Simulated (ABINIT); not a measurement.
Runs of ABINIT 10.8.3 (patched build) on NbC (Niobocarbide). Symmetry: Fm-3m, No. 225, cubic system. Conventional cell: a = 4.469 Å, b = 4.469 Å, c = 4.469 Å, α = 90.00°, β = 90.00°, γ = 90.00°. Nb (site symmetry m-3m) has 6 C at 2.23 Å as nearest neighbours. C (site symmetry m-3m) is surrounded by 6 Nb at 2.23 Å. 

```csv
potentials or basis,cutoff (eV),fine-grid cutoff,V0 of scaled cells (Å³/atom),B0 (GPa)
SG15 NC PBE v1.2,1116,-,11.28,300
PseudoDojo NC SR PBE v0.5 stringent,1116,-,11.28,300
unnamed-code NC PBE,1116,-,11.27,300
SPMS NC PBE v1.0,952,-,11.29,300
PseudoDojo NC SR PBE v0.4 stringent,1116,-,11.28,300
PseudoDojo NC SR PBE v0.4.1 standard,1116,-,11.28,300
PseudoDojo NC SR PBE v0.5 standard,1116,-,11.28,300
JTH PAW PBE v2.0,517,1034.03 eV,11.26,(a)
```

Alike in all rows: task equation of state; level PBE; no spin polarisation; cell as given; k mesh 10 × 10 × 10; smearing fermi-dirac 0.05 eV.

**Question.** Estimate the missing entries.

**Answer.** (a) 301.

Caveats: pressures at fixed basis lie under the slope of the energies.

Run times: 8 timed runs behind this (PBE equation of state; inputs of 2 atoms) needed 81 s to 3.5 min of wall time each (median 3.3 min), on one thread of Arm Neoverse V1. Launch command: `abinit run.abi > log 2>&1`. The hosts were shared with other jobs, which can slow a run.
